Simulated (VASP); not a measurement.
Wanted: the native input for a VASP 6.6.1 run.

```
Task                   : relaxation of cell and atoms
Functional             : PBEsol
Potentials or basis    : VASP PAW PBE potentials, release 64 (Sn_d, As)
Cutoff                 : 350 eV
k mesh                 : 12 × 12 × 12
Occupations            : gaussian, width 0.1 eV
Spin                   : no spin polarisation
Further INCAR settings : ALGO = Normal; EDIFF = 1e-07; IBRION = 2; EDIFFG = -0.002; NSW = 80; ISIF = 3
```

The structure of SnAs lies in POSCAR:

```
SnAs                                    
1.0
    0.0000000000      2.8542323239      2.8542323239
    2.8542323239     -0.0000000000      2.8542323239
    2.8542323239      2.8542323239     -0.0000000000
  Sn              As            
     1     1
Direct
     0.0000000000000000    0.0000000000000000    0.0000000000000000
     0.5000000000000000    0.5000000000000000    0.5000000000000000
```

One way to write it, as run:

INCAR

```
PREC = Accurate
ENCUT = 350
EDIFF = 1E-7
ISMEAR = 0
SIGMA = 0.1
LREAL = False
LASPH = True
NELM = 60
ALGO = Normal
ISIF = 3
LWAVE = False
LCHARG = False
GGA = PS
IBRION = 2
NSW = 80
EDIFFG = -0.002
```

KPOINTS

```
Automatic mesh
0
Gamma
  12 12 12
```

Potentials or basis: VASP PAW PBE potentials, release 64 (Sn_d, As).

Command:

```bash
$ cat potpaw_PBE.64/Sn_d/POTCAR potpaw_PBE.64/As/POTCAR > POTCAR
$ mpirun -np 1 vasp_std > vasp.out
```

It gave:

* Pressure after relaxing: 0.0 GPa
* Band gap on the k mesh: none (metal or under the smearing width)

Caveat: the relaxation stopped at its first step, so nothing moved; the PAW data sets were made with another functional, which shifts forces and pressure a little.

Wall time 26 s on 1 thread of AMD EPYC 7R13 Processor (Zen 3), on a shared host, peak memory 0.14 GiB.
